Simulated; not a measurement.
# Settings compared: FeAgO2

Launch command:

```bash
dft run input.yaml --threads 1 --pin off --max-ram 2560MiB --backend cpu --events-out ev --progress --plain --runs-dir out
```

The input file (plane waves):

```yaml
crystal:
  lattice:
    - [3.017612, 0.0, 0.0]
    - [-1.508806, 2.613331, 0.0]
    - [-1.508806, 0.871107, 6.152856]
  atoms:
    - { symbol: Ag, position: [0.0, 0.0, 0.0] }
    - { symbol: O, position: [0.1112, 0.8888, 0.3336] }
    - { symbol: O, position: [0.8888, 0.1112, 0.6664] }
    - { symbol: Fe, position: [0.5, 0.5, 0.5] }
  symmetry: { tolerance: 0.0003 }
kpoints:
  mp_grid: { grid: [7, 7, 7], shift: [0, 0, 0] }
magnetization:
  spin_polarized: false
scf:
  occupations: { method: gaussian, width: 0.1495 }
hamiltonian:
  pseudopotentials: { kind: paw }
  xc: pbe
basis:
  ecutwfc: 420
output:
  forces: true
  stress: true
  eigenvalues: true
```

Origin of the cell: a database entry, scaled a little.

Output of this run (shortened):

```
Warning: crystal.lattice misses the space group found at crystal.symmetry.tolerance 3.0e-4 in a digit that the deck types, which is why this is a warning: making the lattice exact moves one o […]
Pseudopotentials: kind: paw
Pseudopotential: Ag, paw, valence charge 19, recommended cutoff 420 eV (normal), Ag.paw
Pseudopotential: O, paw, valence charge 6, recommended cutoff 420 eV (normal), O.paw
Pseudopotential: Fe, paw, valence charge 16, recommended cutoff 420 eV (normal), Fe.paw
Functional definition: PBE
  exchange = pbe_x(kappa = kappa, mu = beta*pi^2/3)
  correlation = pbe_c(beta = beta)
Crystal: 4 atoms, lattice volume = 48.522 Å³
Basis set: ecut = 420 eV, 927 PW (Γ), exchange–correlation on 48×48×90 points (8 copies of the dense FFT grid, shifted against one another)
Bands: 29, of which v1, the nominal top of the filled ones, is band 24 counted from 1 (23 counted from 0)
Symmetry: 12 space group operations
[… 8 lines left out …]
Initial density: superposition of atomic densities (neutral atoms: chi_scale 0, normalization atom), corrected by the library's trained network
Functional: x = pbe(κ = 0.804, μ = 0.219515), c = pbe(β = 0.066725)
SCF iter   1: F=—  HF=-13203.756892 eV  Δρ=2.70e-3  dr2=3.46e-3
SCF iter   2: F=—  HF=-13203.758839 eV  Δρ=2.62e-3  dr2=1.54e-3
SCF iter   3: F=—  HF=-13203.758616 eV  Δρ=1.17e-3  dr2=6.42e-4
SCF iter   4: F=—  HF=-13203.758565 eV  Δρ=6.02e-4  dr2=1.71e-4
SCF iter   5: F=—  HF=-13203.758550 eV  Δρ=1.98e-4  dr2=1.38e-5
SCF iter   6: F=—  HF=-13203.758412 eV  Δρ=9.67e-5  dr2=4.25e-6
SCF iter   7: F=—  HF=-13203.758411 eV  Δρ=3.84e-5  dr2=7.10e-7
SCF iter   8: F=-13203.758411 eV  HF=-13203.758411 eV  Δρ=1.23e-5  dr2=5.59e-8
SCF 1 converged in 8 iterations: F = -13203.758411 eV  dr2 = 5.59e-8
SCF converged after 8 iterations
Free energy (F): -13203.758411 eV
Harris-Foulkes:  -13203.758411 eV  (|F-HF|=3.66e-8)
Internal energy: -13203.670848 eV  (E = F + TS)
E sigma→0 (E₀):  -13203.714630 eV
Entropy (-TS):   -0.087563 eV (-21.891 meV/atom)
Fermi energy:    12.053663 eV
--- Per-component energies (eV) ---
  E_band       = -610.255575
  E_kinetic    = 1217.376501
  E_local      = -5737.914395  (includes V_loc(G=0)·N_el)
  E_nonlocal   = 396.680741
  E_hartree    = 2429.903227
  E_xc         = -446.157960
  E_vxc        = -569.477295  (∫ρ·V_xc dr)
  E_paw        = -5581.553891  (= ΣΔE_a)
  E_vpaw       = -776.720165  (= ΣTr[D̂ρ^β])
  E_aug_tail   = 0.005932  (compensation charges beyond the density's cutoff)
  E_ewald      = -5482.011004
  E_smearing   = -0.087563  (= −TS)
  Σ components = -13203.758411   (vs F -13203.758411, Δ=0.00e0)
--- Forces (eV/Å), atoms counted from 1 ---
  atom   1  Ag     0.000000     0.000000     0.000000
  atom   2  O     -0.000000    -0.000000     1.767847
  atom   3  O      0.000000     0.000000    -1.767847
  atom   4  Fe     0.000000     0.000000     0.000000
  max |Σ_I F_I| component: 2.22e-16 eV/Å
--- Stress (GPa, compression-positive) ---
      -14.826967       0.000000       0.000000
        0.000000     -14.826967      -0.000004
        0.000000      -0.000004      -1.730497
  P = ⅓ Tr σ = -10.4615 GPa (-104.615 kbar)
```

The same input was run again with these changes:

1. `magnetization` { spin_polarized: false } → { spin_polarized: true } (starts: flip); `basis.xc_grid` default → 4; `crystal.symmetry` { tolerance: 0.0003 } → { detect: false }; typed moments: none
2. `scf.occupations.method` gaussian → cold; `scf.occupations.width` 0.1495 → 0.15
3. `basis.ecutwfc` 420 → "400 eV"; `scf.convergence.dr2_threshold` default → 0.0001; `hamiltonian.hubbard` default → { sites: [{ species: Ag, l: d, u_eff: 3.0 }], double_counting: fll }
4. `kpoints.mp_grid.grid` [7, 7, 7] → [7, 6, 8]; `scf.max_iter` default → 100

```json
{"run": "base", "end": "converged", "SCF iterations": "8", "P (GPa)": "-10.46", "max force component (eV/Å)": "1.768", "moment (μB)": "–", "ΔE(σ→0) (meV/atom)": "0"}
{"run": "1", "end": "converged", "SCF iterations": "19", "P (GPa)": "6.29", "max force component (eV/Å)": "0.004", "moment (μB)": "4.47", "ΔE(σ→0) (meV/atom)": "-66.05"}
{"run": "2", "end": "converged", "SCF iterations": "8", "P (GPa)": "-10.65", "max force component (eV/Å)": "1.787", "moment (μB)": "–", "ΔE(σ→0) (meV/atom)": "2.65"}
{"run": "3", "end": "converged", "SCF iterations": "12", "P (GPa)": "-9.07", "max force component (eV/Å)": "2.117", "moment (μB)": "–", "ΔE(σ→0) (meV/atom)": "–"}
{"run": "4", "end": "converged", "SCF iterations": "9", "P (GPa)": "-10.41", "max force component (eV/Å)": "1.778", "moment (μB)": "–", "ΔE(σ→0) (meV/atom)": "0.28"}
```

Energies are compared only where functional, datasets, charge and starting cell are the same.

Not properties of the system: run 3 (too coarse or loose: `scf.convergence.dr2_threshold` = 0.0001).

Caveats of the base run: no spin polarisation, so a magnetic state may lie lower; the k mesh is coarse if the cell is a metal.

Run 1: one start, so the magnetic state may not be the lowest; spin is on but no moment was typed.
Run 3: the SCF threshold is loose for forces; the cutoff lies below the datasets' advice.
Run 4: the k mesh keeps only part of the crystal's symmetry.

Time of the base run: 1.7 s of wall time on 1 CPU thread(s) of a shared host, from the program's own first density.
